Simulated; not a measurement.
# InTe (Pm-3m): further runs

Runs on InTe. Level: HSE06 form with a typed share of exact exchange. Tasks: single point.

Everything below comes from runs of the program. Logs are shortened: lines on timing, memory, paths and dates and some standing lists are left out, and cuts for length are marked.

## Step 1: The crystal as given

The structure is cubic, space group Pm-3m (No. 221). Conventional cell: a = 3.882 Å, b = 3.882 Å, c = 3.882 Å, α = 90.00°, β = 90.00°, γ = 90.00°. Te (site symmetry m-3m) is surrounded by 8 In at 3.36 Å. Around In (site symmetry m-3m) lie 8 Te at 3.36 Å.

The cell comes from a database or a generator and needn't be the stable form of this composition.

## Step 2: Single point, HSE06 form with a typed share of exact exchange

Input file input:

```
crystal:
  lattice:
    - [3.882356, 0.0, 0.0]
    - [0.0, 3.882356, 0.0]
    - [0.0, 0.0, 3.882356]
  atoms:
    - { symbol: Te, position: [0.5, 0.5, 0.5] }
    - { symbol: In, position: [0.0, 0.0, 0.0] }
hamiltonian:
  xc: { exchange: pbe, correlation: pbe, exx: { coeff: 0.25, omega: 0.1 } }
  pseudopotentials: { kind: paw }
kpoints:
  mp_grid: { grid: [4, 4, 4] }
scf:
  occupations: { method: fermi_dirac, width: 0.05 }
output:
  forces: true
  stress: true
  eigenvalues: true
  write_density: true
  write_potential: true
  elf: true
  volumetric_format: npy
```

Potentials or basis: built-in PAW.

What it wrote:

```text
Warning: output.stress: scf.convergence.dr2_threshold = 1e-7 eV (the SCF's general default) is looser than the 2e-10 eV advised for a printed stress (1e-10 eV for each atom of the cell: 2). What an SCF threshold leaves in a stress goes as its square root, and in the free energy as the threshold itself, and one threshold admits the most on a small cell: of the crystals measured, under no hybrid functional and no lock of the moments, on runs that ended without the residual-converged pass, on stresses that held no estimate of that error, the worst erred by over 100 MPa in a component at 1e-7 eV an atom and by under 5 at 1e-10. Set scf.convergence.dr2_threshold to 2e-10 eV or tighter. The threshold is an SCF's pass mark: one that does not reach it within its budget of iterations ends unconverged, or closes short of it on a stop that the run arms, and scf.convergence.dr2_threshold's page says what that costs each kind of run
Warning: output.stress: scf.exx.energy_threshold = 1e-6 eV is looser than the 2e-8 eV advised for a stress under a hybrid functional (1e-8 eV for each atom of the cell: 2). Every SCF of the exchange loop can meet its threshold on dr2 while the loop round them stops early: no threshold on dr2 bounds what that leaves in the stress. Set scf.exx.energy_threshold to 2e-8 eV or tighter. The threshold is the loop's pass mark: a loop that does not reach it within its budget of cycles ends unconverged, and scf.exx.energy_threshold's page has the law
exact exchange: scf.exx.singularity resolves to wigner_seitz, which cuts the screened interaction at the faces of the exchange supercell's Wigner-Seitz cell, so that each pair interacts once, at the shortest of its separations (the periodic images that this leaves out come, for a point-like exchange hole, to about 0.043 eV on a filled level). The cut falls within the interaction's reach, and what an exchange supercell this small leaves in the energy, the band gaps and, where it is computed, the pressure is not bounded here. The exchange supercell (the smallest cell that an SCF of this deck is solved on times the 4×4×4 mesh of the exchange sum) has its nearest image at L = 15.53 Å, 1.55 times the interaction's range 1/ω = 10.00 Å. A denser mesh of the exchange sum (kpoints.mp_grid; where a k-mesh is refused, the cell repeated along its short axes), shrinks what is left. The k-mesh (kpoints.mp_grid) can leave an error of its own, as it does under a semilocal functional: two runs of this structure under PBE, one on that k-mesh and one on a denser one or on the cell repeated (per cell), show about how large it is in the energy; in a metal the hybrid's can be larger than they show. Converge the k-mesh under the hybrid itself. See scf.exx.q_mesh
GPUs: using 1 of 1 available (devices: 1).
Engine: dft, x86_64-unknown-linux-gnu
Pseudopotentials: kind: paw
Pseudopotential: Te, paw, valence charge 16, recommended cutoff 420 eV (normal), Te.paw
Pseudopotential: In, paw, valence charge 13, recommended cutoff 420 eV (normal), In.paw
Functional definition: unnamed
  parameter a_1 = 0.25
  parameter omega_1 = 0.1/angstrom
  exchange = pbe_x + (-a_1)*pbe_x_sr(omega_1) + a_1*exact_x_sr(omega_1)
  correlation = pbe_c
device memory: the entry about to start is reckoned to put 0.5 GiB on a device that reports 65.2 GiB free (of which the cap on the GPU budget leaves the run 18.0 GiB)
GPU FFT provider: cuFFT
GPU libraries: cuBLAS 13.8.2, cuFFT 12.4.0, cuSOLVER 12.3.4
Crystal: 2 atoms, lattice volume = 58.518 Å³
Basis set: ecut = 420 eV, 1189 PW (Γ), exchange–correlation on 54×54×54 points (8 copies of the dense FFT grid, shifted against one another)
Bands: 19, of which v1, the nominal top of the filled ones, is band 15 counted from 1 (14 counted from 0)
Symmetry: 48 space group operations
Space group: Pm-3m (ITA 221), of the structure as read, at distance tolerance 3.9e-5 Å
k-points: 10 of 64
Non-local potential: Te, projectors of the file, l = 0: 2, l = 1: 2, l = 2: 2, l = 3: 2
Non-local potential: In, projectors of the file, l = 0: 2, l = 1: 2, l = 2: 2, l = 3: 2
PAW form: soft (Blöchl's): semilocal exchange-correlation on the pseudo side does not see the compensation charge
PAW frozen core: Te, regenerated for the run's functional, and the local potential with it (the file was generated under x = pbe(κ = 0.804, μ = 0.2195149727645171), c = pbe(β = 0.06672455060314922))
PAW frozen core: In, regenerated for the run's functional, and the local potential with it (the file was generated under x = pbe(κ = 0.804, μ = 0.2195149727645171), c = pbe(β = 0.06672455060314922))
PAW one-centre angular grid: Te, 590 points (default); XC on 64 Gauss nodes
PAW one-centre angular grid: In, 590 points (default); XC on 64 Gauss nodes
Initial density: superposition of atomic densities (neutral atoms: chi_scale 0, normalization atom), corrected by the library's trained network
Initial wavefunctions: pseudopotential atomic-orbital guess
GPU buffer pool allocated for 19683 grid points (all kernels)
GPU transforms: local potential and band sums: pruned to the plane-wave sphere, on 25×25×25
Functional: x = pbe(κ = 0.804, μ = 0.2195149727645171), c = pbe(β = 0.06672455060314922), warm-up for x = pbe(κ = 0.804, μ = 0.2195149727645171) + 0.25 (exact − pbe) at short range (hse, ω = 0.1 Å⁻¹), c = pbe(β = 0.06672455060314922)
SCF iter   1: F=—  HF=-12577.889930 eV  |F-HF|=—  |Δ(HF+E_count)|=         —  Δρ=1.10e-3  dr2=2.91e-4  ethr=1.77e-3  ⟨swp⟩=8.3  Hψ=761  notcnv=0
preconditioner: auto → none  [insulator: Δε(μ)=0.183 eV  Ē_g=14.073 eV  σ=0.050 eV  W_gap=0.66  n_scr=18 (ndim 8)  ℏωp=21.2 eV  f_vac=0.000  D(μ)=1.85/eV (n_scr^D=18)]
[... 16 lines left out ...]
Exchange kernel: α = 0.2500, screened, ω = 0.1000 Å⁻¹, Wigner–Seitz truncation, v(0) = 3172.0592 eV·Å³, q-mesh 4×4×4, nearest image of the exchange supercell L = 15.53 Å, pair-density grid 18×18×18, without the augmentation charges, whose exchange is taken in its separable form by FFT convolution over the k-point mesh (sized by the pseudopotential files, 25×25×25 at the most), smooth part of the exact exchange by density-matrix convolution in up to 1.77 GiB of GPU memory as planned if the GPU has room (build and FFT work areas not counted)
Frozen-core exchange: fock
iter 1 solved again at ethr=5.85e-5 eV; its pass at ethr=1.00e-1 eV (dr2=1.70e-2 eV) is discarded
SCF iter   1: F=—  HF=-12586.089529 eV  |F-HF|=—  |Δ(HF+E_count)|=         —  Δρ=5.34e-3  dr2=2.55e-2  ethr=5.85e-5  ⟨swp⟩=4.2  Hψ=1013  notcnv=0
preconditioner: auto → none  [insulator: Δε(μ)=0.358 eV  Ē_g=16.273 eV  σ=0.050 eV  W_gap=0.58  n_scr=18 (ndim 8)  ℏωp=21.2 eV  f_vac=0.000  D(μ)=2.24/eV (n_scr^D=18)]
SCF iter   2: F=—  HF=-12586.093360 eV  |F-HF|=—  |Δ(HF+E_count)|=   3.83e-3  Δρ=2.20e-3  dr2=4.06e-3  ethr=5.74e-5  ⟨swp⟩=3.0  Hψ=430  notcnv=0
SCF iter   3: F=—  HF=-12586.095900 eV  |F-HF|=—  |Δ(HF+E_count)|=   2.54e-3  Δρ=7.30e-4  dr2=1.25e-3  ethr=6.97e-6  ⟨swp⟩=3.0  Hψ=373  notcnv=0
SCF iter   4: F=—  HF=-12586.096189 eV  |F-HF|=—  |Δ(HF+E_count)|=   2.88e-4  Δρ=1.83e-4  dr2=8.02e-5  ethr=2.54e-6  ⟨swp⟩=3.5  Hψ=416  notcnv=0
SCF iter   5: F=-12586.096286 eV  HF=-12586.096291 eV  |F-HF|=5.00e-6  |Δ(HF+E_count)|=   1.03e-4  Δρ=1.21e-4  dr2=1.13e-5  ethr=7.34e-8  ⟨swp⟩=3.8  Hψ=520  notcnv=0
SCF 2 stopped early in 5 iterations: F = -12586.096286 eV  dr2 = 1.13e-5
hybrid outer 1: dexx = +1.810e-2 eV, tail = 8.43e-5 eV
GPU FFT provider: cuFFT
GPU libraries: cuBLAS 13.8.2, cuFFT 12.4.0, cuSOLVER 12.3.4
GPU buffer pool allocated for 19683 grid points (all kernels)
GPU transforms: local potential and band sums: pruned to the plane-wave sphere, on 25×25×25
Exchange kernel: α = 0.2500, screened, ω = 0.1000 Å⁻¹, Wigner–Seitz truncation, v(0) = 3172.0592 eV·Å³, q-mesh 4×4×4, nearest image of the exchange supercell L = 15.53 Å, pair-density grid 18×18×18, without the augmentation charges, whose exchange is taken in its separable form by FFT convolution over the k-point mesh (sized by the pseudopotential files, 25×25×25 at the most), smooth part of the exact exchange by density-matrix convolution in up to 1.77 GiB of GPU memory as planned if the GPU has room (build and FFT work areas not counted)
Frozen-core exchange: fock
SCF iter   1: F=—  HF=-12586.096232 eV  |F-HF|=—  |Δ(HF+E_count)|=         —  Δρ=8.43e-5  dr2=3.87e-6  ethr=1.45e-6  ⟨swp⟩=3.4  Hψ=410  notcnv=0
preconditioner: auto → none  [insulator: Δε(μ)=0.344 eV  Ē_g=16.291 eV  σ=0.050 eV  W_gap=0.51  n_scr=18 (ndim 8)  ℏωp=21.2 eV  f_vac=0.000  D(μ)=1.95/eV (n_scr^D=18)]
SCF iter   2: F=—  HF=-12586.096233 eV  |F-HF|=—  |Δ(HF+E_count)|=   7.17e-7  Δρ=2.03e-5  dr2=2.79e-7  ethr=1.26e-8  ⟨swp⟩=4.1  Hψ=475  notcnv=0
SCF iter   3: F=—  HF=-12586.096233 eV  |F-HF|=—  |Δ(HF+E_count)|=   1.29e-7  Δρ=1.04e-5  dr2=6.32e-8  ethr=8.78e-10  ⟨swp⟩=4.1  Hψ=425  notcnv=0  defer=2
SCF iter   4: F=—  HF=-12586.096233 eV  |F-HF|=—  |Δ(HF+E_count)|=   9.68e-9  Δρ=4.23e-6  dr2=2.11e-8  ethr=2.18e-10  ⟨swp⟩=4.2  Hψ=470  notcnv=0
SCF iter   5: F=-12586.096233 eV  HF=-12586.096233 eV  |F-HF|=4.97e-10  |Δ(HF+E_count)|=   9.28e-9  Δρ=8.52e-7  dr2=4.64e-10  ethr=6.97e-11  ⟨swp⟩=3.6  Hψ=422  notcnv=0
SCF 3 converged in 5 iterations: F = -12586.096233 eV  dr2 = 4.64e-10
  Residual-converged pass: ⟨swp⟩=3.0  Hψ=459  notcnv=0  max |occ|·‖R‖ = 2.4e-6 eV (tolerance 2.4e-6 eV)  dr2=4.18e-10  dr2_onsite=1.17e-10  max |Δocc| = 8.7e-13
hybrid outer 2: dexx = +1.536e-6 eV, tail = 9.56e-9 eV, Δε = 9.64e-3 eV (about 1.98e-4 eV left of the loop's levels)
hybrid SCF converged: 2 outer / 10 inner (+6 warm-up), last move |dexx| = 1.54e-6 eV, tail = 9.56e-9 eV
Stability not checked: this state was not tested for a lower state beside it, because the functional holds exact exchange (a hybrid, or Hartree-Fock), whose exchange loop this test does not read (fock_operator; see scf.lower_state_search)
Free energy (F): -12586.096233 eV
Frozen-core exchange: fock
Harris-Foulkes:  -12586.096233 eV  (|F-HF|=4.97e-10)
Internal energy: -12586.082394 eV  (E = F + TS)
E sigma→0 (E₀):  -12586.089313 eV
Entropy (-TS):   -0.013839 eV (-6.920 meV/atom)
Fermi energy:    9.437029 eV
--- Per-component energies (eV) ---
  E_band       = -335.761251
  E_kinetic    = 420.231751
  E_local      = -2222.288008  (includes V_loc(G=0)·N_el)
  E_nonlocal   = 54.923685
  E_hartree    = 1178.919872
  E_xc         = -266.220746
  E_vxc        = -160.117826  (∫ρ·V_xc dr)
  E_exx        = -83.014768  (= α·E_x^exact, valence–valence)
  E_paw        = -8814.061433  (= ΣΔE_a)
  E_vpaw       = -620.322490  (= ΣTr[D̂ρ^β])
  E_aug_tail   = -0.000176  (compensation charges beyond the density's cutoff)
  E_ewald      = -2854.920059
  E_core_change = 0.347486  (= ΣΔE_core)
  E_smearing   = -0.013839  (= −TS)
  E_closure    = 0.000002  (closes the sum)
  Σ components = -12586.096233   (vs F -12586.096233, Δ=0.00e0)
--- Forces (eV/Å), atoms counted from 1 ---
  atom   1  Te     0.00000000    -0.00000000     0.00000000
  atom   2  In    -0.00000000     0.00000000    -0.00000000
  max |Σ_I F_I| component: 1.59e-28 eV/Å
--- Stress (GPa, compression-positive) ---
       -0.672655       0.000000       0.000000
        0.000000      -0.672655       0.000000
        0.000000       0.000000      -0.672655
  P = ⅓ Tr σ = -0.6727 GPa (-6.727 kbar)
--- Band table (eV; the first three rows and the last of 10) ---
  k-point 0: bands = ["-29.9886", "-29.9886", "-29.9843", "-29.9843", "-29.9843", "-7.3129", "-7.3129", "-7.2281", "-7.2281", "-7.2281", "-4.2382", "5.8398", "7.6215", "7.6215", "7.6215", "14.1258", "14.1258", "17.6373", "17.6373"]
  k-point 1: bands = ["-29.9885", "-29.9855", "-29.9850", "-29.9850", "-29.9842", "-7.3099", "-7.2735", "-7.2461", "-7.2461", "-7.2268", "-3.7747", "3.3702", "8.2226", "8.2226", "8.9997", "14.5227", "14.6568", "15.6782", "15.6782"]
  k-point 2: bands = ["-29.9885", "-29.9860", "-29.9860", "-29.9840", "-29.9821", "-7.3071", "-7.2641", "-7.2641", "-7.2347", "-7.2254", "-3.1199", "1.5821", "9.0949", "9.0949", "11.2823", "11.3522", "13.8475", "13.8475", "15.6860"]
  k-point 9: bands = ["-29.9872", "-29.9872", "-29.9872", "-29.9795", "-29.9795", "-7.3066", "-7.3066", "-7.3066", "-7.1792", "-7.1792", "-1.6181", "6.1528", "6.1528", "6.1528", "6.7577", "9.6017", "9.6017", "9.6017", "25.3263"]
```

Wall time 8.1 s (1 × NVIDIA H100 80GB HBM3 with 2 threads of AMD EPYC 7R13 (Zen 3), shared host); peak memory 1.7 GiB.

Results:

- Free energy: -12586.0962 eV
- Pressure: -0.7 GPa
- Band gap on the k mesh: none (metal or under the smearing width)

Caveat: the k mesh is coarse (spacing up to 0.40 Å⁻¹), so the values aren't converged, least of all with exact exchange; the PAW data sets come from PBE, with cores solved anew for the run's functional, which leaves a small shift of forces and pressure; the thresholds are loose for stress. The run has no spin-orbit coupling, so splittings on Te are missing.

## Step 3: Single point, HSE06 form with a typed share of exact exchange

input: that of step 2 with these lines changed.

```diff
@@ -9,3 +9,6 @@
 hamiltonian:
-  xc: { exchange: pbe, correlation: pbe, exx: { coeff: 0.25, omega: 0.1 } }
+  xc:
+    exchange: pbe
+    correlation: pbe
+    exx: { coeff: 0.25, omega: 0.15 }
   pseudopotentials: { kind: paw }
@@ -19,5 +22 @@
   eigenvalues: true
-  write_density: true
-  write_potential: true
-  elf: true
-  volumetric_format: npy
```

Potentials or basis: built-in PAW.

What it wrote:

```text
Warning: output.stress: scf.convergence.dr2_threshold = 1e-7 eV (the SCF's general default) is looser than the 2e-10 eV advised for a printed stress (1e-10 eV for each atom of the cell: 2). What an SCF threshold leaves in a stress goes as its square root, and in the free energy as the threshold itself, and one threshold admits the most on a small cell: of the crystals measured, under no hybrid functional and no lock of the moments, on runs that ended without the residual-converged pass, on stresses that held no estimate of that error, the worst erred by over 100 MPa in a component at 1e-7 eV an atom and by under 5 at 1e-10. Set scf.convergence.dr2_threshold to 2e-10 eV or tighter. The threshold is an SCF's pass mark: one that does not reach it within its budget of iterations ends unconverged, or closes short of it on a stop that the run arms, and scf.convergence.dr2_threshold's page says what that costs each kind of run
Warning: output.stress: scf.exx.energy_threshold = 1e-6 eV is looser than the 2e-8 eV advised for a stress under a hybrid functional (1e-8 eV for each atom of the cell: 2). Every SCF of the exchange loop can meet its threshold on dr2 while the loop round them stops early: no threshold on dr2 bounds what that leaves in the stress. Set scf.exx.energy_threshold to 2e-8 eV or tighter. The threshold is the loop's pass mark: a loop that does not reach it within its budget of cycles ends unconverged, and scf.exx.energy_threshold's page has the law
exact exchange: scf.exx.singularity resolves to wigner_seitz, which cuts the screened interaction at the faces of the exchange supercell's Wigner-Seitz cell, so that each pair interacts once, at the shortest of its separations (the periodic images that this leaves out come, for a point-like exchange hole, to about 0.001 eV on a filled level). The cut falls within the interaction's reach, and what an exchange supercell this small leaves in the energy, the band gaps and, where it is computed, the pressure is not bounded here. The exchange supercell (the smallest cell that an SCF of this deck is solved on times the 4×4×4 mesh of the exchange sum) has its nearest image at L = 15.53 Å, 2.33 times the interaction's range 1/ω = 6.67 Å. A denser mesh of the exchange sum (kpoints.mp_grid; where a k-mesh is refused, the cell repeated along its short axes), shrinks what is left. The k-mesh (kpoints.mp_grid) can leave an error of its own, as it does under a semilocal functional: two runs of this structure under PBE, one on that k-mesh and one on a denser one or on the cell repeated (per cell), show about how large it is in the energy; in a metal the hybrid's can be larger than they show. Converge the k-mesh under the hybrid itself. See scf.exx.q_mesh
GPUs: using 1 of 1 available (devices: 1).
[... 1 set-up line as earlier in the session ...]
[... 101 lines left out ...]
  max |Σ_I F_I| component: 1.01e-27 eV/Å
--- Stress (GPa, compression-positive) ---
       -0.703358       0.000000      -0.000000
       -0.000000      -0.703358       0.000000
        0.000000       0.000000      -0.703358
  P = ⅓ Tr σ = -0.7034 GPa (-7.034 kbar)
--- Band table (eV; the first three rows and the last of 10) ---
  k-point 0: bands = ["-29.9063", "-29.9063", "-29.9018", "-29.9018", "-29.9018", "-7.1993", "-7.1993", "-7.1148", "-7.1148", "-7.1148", "-4.1405", "5.9353", "7.7087", "7.7087", "7.7087", "14.0560", "14.0560", "17.5407", "17.5407"]
  k-point 1: bands = ["-29.9062", "-29.9031", "-29.9027", "-29.9027", "-29.9017", "-7.1965", "-7.1601", "-7.1329", "-7.1329", "-7.1136", "-3.6779", "3.4727", "8.3015", "8.3015", "9.0387", "14.4297", "14.5805", "15.5880", "15.5880"]
  k-point 2: bands = ["-29.9062", "-29.9036", "-29.9036", "-29.9015", "-29.8998", "-7.1936", "-7.1508", "-7.1508", "-7.1213", "-7.1123", "-3.0257", "1.6919", "9.1564", "9.1564", "11.2335", "11.2963", "13.7784", "13.7784", "15.6047"]
  k-point 9: bands = ["-29.9048", "-29.9048", "-29.9048", "-29.8969", "-29.8969", "-7.1932", "-7.1932", "-7.1932", "-7.0659", "-7.0659", "-1.5237", "6.2390", "6.2390", "6.2390", "6.8385", "9.5354", "9.5354", "9.5354", "25.2327"]
```

It took 7.5 s on 1 × NVIDIA H100 80GB HBM3 with 2 threads of AMD EPYC 7R13 (Zen 3), shared host; peak memory 1.7 GiB.

Results:

| Property | Result |
| --- | --- |
| Free energy | -12586.1014 eV |
| Pressure | -0.7 GPa |
| Band gap on the k mesh | none (metal or under the smearing width) |

Levels at points of the mesh, in eV from the Fermi level:
| k point | band 10 | band 11 | band 12 | band 13 | band 14 | band 15 | band 16 | band 17 | band 18 | band 19 |
| --- | --- | --- | --- | --- | --- | --- | --- | --- | --- | --- |
| (0.00, 0.00, 0.00) | -16.56 | -13.59 | -3.51 | -1.74 | -1.74 | -1.74 | 4.61 | 4.61 | 8.09 | 8.09 |
| (0.00, 0.00, -0.50) | -16.56 | -12.47 | -7.76 | -0.29 | -0.29 | 1.79 | 1.85 | 4.33 | 4.33 | 6.16 |
| (0.00, -0.50, -0.50) | -16.52 | -11.49 | -5.10 | -5.10 | -4.51 | 0.35 | 5.75 | 5.75 | 6.31 | 7.08 |
| (-0.50, -0.50, -0.50) | -16.51 | -10.97 | -3.21 | -3.21 | -3.21 | -2.61 | 0.09 | 0.09 | 0.09 | 15.79 |

Caveat: the k mesh is coarse (spacing up to 0.40 Å⁻¹), so the values aren't converged, least of all with exact exchange; the PAW data sets come from PBE, with cores solved anew for the run's functional, which leaves a small shift of forces and pressure; the thresholds are loose for stress.

## Step 4: Single point, HSE06 form with a typed share of exact exchange

input: that of step 3 with these lines changed.

```diff
@@ -9,6 +9,3 @@
 hamiltonian:
-  xc:
-    exchange: pbe
-    correlation: pbe
-    exx: { coeff: 0.25, omega: 0.15 }
+  xc: { exchange: pbe, correlation: pbe, exx: { coeff: 0.25, omega: 0.2 } }
   pseudopotentials: { kind: paw }
```

It took 7.7 s on 1 × NVIDIA H100 80GB HBM3 with 2 threads of AMD EPYC 7R13 (Zen 3), shared host; peak memory 1.7 GiB.

Results (log left out):

```yaml
Free_energy: -12586.1052 eV
Pressure: -0.8 GPa
Band_gap_on_the_k_mesh: none (metal or under the smearing width)
```

Levels at points of the mesh, in eV from the Fermi level:
| k point | band 11 | band 12 | band 13 | band 14 | band 15 | band 16 | band 17 | band 18 |
| --- | --- | --- | --- | --- | --- | --- | --- | --- |
| (0.00, 0.00, 0.00) | -13.50 | -3.44 | -1.67 | -1.67 | -1.67 | 4.54 | 4.54 | 8.00 |
| (0.00, 0.00, -0.50) | -12.39 | -7.65 | -0.26 | -0.26 | 1.74 | 1.80 | 4.27 | 4.27 |
| (0.00, -0.50, -0.50) | -11.41 | -5.01 | -5.01 | -4.42 | 0.32 | 5.66 | 5.66 | 6.23 |
| (-0.50, -0.50, -0.50) | -10.89 | -3.14 | -3.14 | -3.14 | -2.54 | 0.04 | 0.04 | 0.04 |

Caveat: the k mesh is coarse (spacing up to 0.40 Å⁻¹), so the values aren't converged, least of all with exact exchange; the PAW data sets come from PBE, with cores solved anew for the run's functional, which leaves a small shift of forces and pressure; the thresholds are loose for stress.

(Continued in part 2 of 2.)
